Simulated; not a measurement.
## LuNi₂B₂C

Method: PBE, scalar-relativistic; collinear spin; PAW, 420 eV, 12×12×12 k-mesh, Gaussian smearing of 0.05 eV. The datasets are the program's generated set soft_2.

```cif
data_structure
_symmetry_space_group_name_H-M 'P 1'
_symmetry_Int_Tables_number 1
_cell_length_a 5.8206
_cell_length_b 5.8206
_cell_length_c 5.8206
_cell_angle_alpha 145.309
_cell_angle_beta 145.309
_cell_angle_gamma 49.875
_cell_volume 63.58
loop_
_atom_site_label
_atom_site_type_symbol
_atom_site_fract_x
_atom_site_fract_y
_atom_site_fract_z
_atom_site_occupancy
B1 B 0.35862 0.35862 0.00000 1
B2 B 0.64138 0.64138 0.00000 1
C1 C 0.50000 0.50000 0.00000 1
Lu1 Lu 0.00000 0.00000 0.00000 1
Ni1 Ni 0.75000 0.25000 0.50000 1
Ni2 Ni 0.25000 0.75000 0.50000 1
```

The chain of runs began from a structure of the Materials Project database, expanded in volume; all values here are this work's own. Such entries can be computed or ordered models and not known phases.

Magnetic state: non-magnetic, site spin moments none.

The geometry was relaxed with PBE and stays fixed; the gap of the first row includes a band path, the others are on their meshes. A negative pressure means that the level wants a smaller cell.

```
 level            k-mesh  gap (eV)  P (GPa)  f electrons (Löwdin)  rough cost (core-min)
   PBE          12×12×12     metal      0.0                 13.98                      –
   LDA          12×12×12     metal    -12.0                 13.98                      –
r²SCAN  12×12×12, 500 eV     metal     -3.7                 13.98                      8
```

Task: What do the gap and the pressure become under PBEsol (12×12×12)?

Result: Gap zero (metallic), pressure -6.2 GPa.

**Why the levels differ.**

To first order a pressure P at this geometry moves the equilibrium volume by ΔV/V ≈ P/B0, with B0 = 190 GPa from PBE's equation of state: r²SCAN −3.66/190.3 = −1.9 %, about 10.4 Å³/atom; PBEsol −6.23/190.3 = −3.3 %, about 10.2 Å³/atom; LDA −11.99/190.3 = −6.3 %, about 9.9 Å³/atom (from 10.60). These are estimates, not relaxations, and those over 6 % overshoot where the cell shrinks, since it stiffens.

The pressures rise from LDA over PBEsol to PBE. The gradient terms favour an uneven density and so weaken the binding; PBEsol's are smaller than PBE's, and LDA has none.

No row holds spin–orbit coupling, which matters for elements this heavy.

Pressures are a third of the stress tensor's trace; costs are rough, on shared cores (Arm Neoverse V2).

LuNi₂B₂C is metallic with every functional, as expected for a borocarbide whose Fermi-level states come mainly from Ni 3d orbitals mixed with B and C sp states. The f count of 13.98 points to trivalent Lu with a filled 4f shell. Such a shell carries no local moment, which fits the non-magnetic solution found here and sets the compound apart from its magnetic rare-earth relatives, where open 4f shells can break Cooper pairs.

The f count is the same in PBE, LDA and r²SCAN, so the spread in their pressures does not reflect a change of Lu valence. It more likely stems from how each functional describes the Ni–B and B–C bonds and the metallic binding. r²SCAN, at -3.7 GPa, falls between PBEsol and PBE, and thus favours a cell only modestly smaller than PBE's.

Metallicity and the absence of moments are compatible with the known superconductivity but do not explain it, since that also depends on the density of states at the Fermi level and the electron–phonon coupling.
